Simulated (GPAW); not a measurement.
Runs of GPAW 26.7.0 on ZnS2. Symmetry: Pa-3, No. 205, cubic system. The conventional cell has a = 5.945 Å, b = 5.945 Å, c = 5.945 Å, α = 90.00°, β = 90.00°, γ = 90.00°. Zn (site symmetry -3) is surrounded by 6 S at 2.52 Å. S (site symmetry 3) has 1 S at 2.06 Å as nearest neighbours. The cell comes from a database or a generator and needn't be the stable form of this composition.

```csv
cell,target pressure,gap on the mesh (eV),pressure (GPa),largest force (eV/Å)
relaxed to 2 GPa,2 GPa,(a),2.1,-
relaxed to 20 GPa,20 GPa,0.73,20.0,-
relaxed to 5 GPa,5 GPa,1.24,5.1,-
relaxed to 10 GPa,10 GPa,1.05,10.2,-
relaxed,-,(b),0.0,0.01
relaxed to 30 GPa,30 GPa,0.44,29.9,0.02
```

Alike in all rows: task relaxation of cell and atoms; level PBEsol; potentials or basis PAW data sets generated in the run's folder for this functional, pw; no spin polarisation; k mesh 3 × 3 × 3; cutoff (eV) 600; smearing fermi-dirac 0.05 eV.

Question: Fill in the values left out.

Answer: (a) 1.37; (b) 1.46.

Caveats: the real-space grid changes only in steps as the cell moves; an odd mesh through Γ misses points on the zone boundary, where band edges often lie (some runs).

Timing: 6 timed runs behind this (PBEsol cell relaxation; inputs of 12 atoms) took 4.2 to 5 min of wall time each (median 4.6 min), on one thread of AMD EPYC 9R45 (Zen 5). The hosts were shared, so the times are rough.
